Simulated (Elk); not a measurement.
**Compton profiles of CuAu (P4/mmm)**

```
Cu Au
1.0
     2.81075    0.00000    0.00000
     0.00000    2.81075    0.00000
     0.00000    0.00000    3.68500
Cu Au
1 1
Cartesian
  1.4054 1.4054 1.8425
  0.0000 0.0000 0.0000
```

Conventional cell: a = 2.811 Å, b = 2.811 Å, c = 3.685 Å, α = 90.00°, β = 90.00°, γ = 90.00°. Cu (atom 1) is surrounded by 8 Au at 2.71 Å and 4 Cu at 2.81 Å. Au (atom 2) has 8 Cu at 2.71 Å and 4 Au at 2.81 Å as nearest neighbours.

Level of theory, where no other is named: LDA, all-electron APW+lo in Elk 11.2.3 with local patches, scalar-relativistic. k mesh 10×10×8, Fermi-Dirac smearing of 0.027 eV, RKmax 7.5. Cell and positions are as listed in the database, not relaxed.

The momentum density of the 48 electrons in bands (cores left out) is summed up to 8 bohr⁻¹ and integrated over planes: J(p) = ∬ ρ(p) d²p⊥, in electrons a cell per bohr⁻¹, impulse approximation, no correlation correction.

Problem. What are the directional profiles (Cartesian directions)?

Solution. 

```json
{"p (bohr⁻¹)": "0.00", "J[x]": "10.137", "J[z]": "10.085"}
{"p (bohr⁻¹)": "0.25", "J[x]": "9.797", "J[z]": "9.888"}
{"p (bohr⁻¹)": "0.50", "J[x]": "9.053", "J[z]": "9.086"}
{"p (bohr⁻¹)": "0.75", "J[x]": "7.877", "J[z]": "7.918"}
{"p (bohr⁻¹)": "1.00", "J[x]": "7.148", "J[z]": "7.067"}
{"p (bohr⁻¹)": "1.25", "J[x]": "6.324", "J[z]": "6.154"}
{"p (bohr⁻¹)": "1.50", "J[x]": "5.265", "J[z]": "5.229"}
{"p (bohr⁻¹)": "1.75", "J[x]": "4.267", "J[z]": "4.397"}
{"p (bohr⁻¹)": "2.00", "J[x]": "3.497", "J[z]": "3.605"}
{"p (bohr⁻¹)": "2.25", "J[x]": "2.986", "J[z]": "2.960"}
{"p (bohr⁻¹)": "2.50", "J[x]": "2.477", "J[z]": "2.400"}
{"p (bohr⁻¹)": "2.75", "J[x]": "2.029", "J[z]": "2.012"}
{"p (bohr⁻¹)": "3.00", "J[x]": "1.652", "J[z]": "1.674"}
{"p (bohr⁻¹)": "3.25", "J[x]": "1.408", "J[z]": "1.420"}
{"p (bohr⁻¹)": "3.50", "J[x]": "1.244", "J[z]": "1.236"}
{"p (bohr⁻¹)": "3.75", "J[x]": "1.086", "J[z]": "1.082"}
{"p (bohr⁻¹)": "4.00", "J[x]": "0.953", "J[z]": "0.950"}
```

Problem. How many electrons have |p| along the first direction under 4 bohr⁻¹?

Solution. Twice the area under J[x] is 35.83 (the cutoff trims the planes, and the coarse grid in p adds an error of a per cent or so) of 48; the rest lies at higher momentum, in the tails that orthogonality to the cores and any tightly bound shells give, or beyond the cutoff.

Caveats: no spin-orbit coupling on heavy atoms; this read-out of Elk was held against a second program or published values on a few crystals only; momentum cutoff trims the tails of tight shells; anisotropy of a metal carries mesh noise.

Cost: the Elk run behind this (2 atoms in its input, one SCF iteration) took 2.3 min (wall time) on one thread of Arm Neoverse V1. Command: `OMP_NUM_THREADS=1 elk`. The host was shared with other jobs.
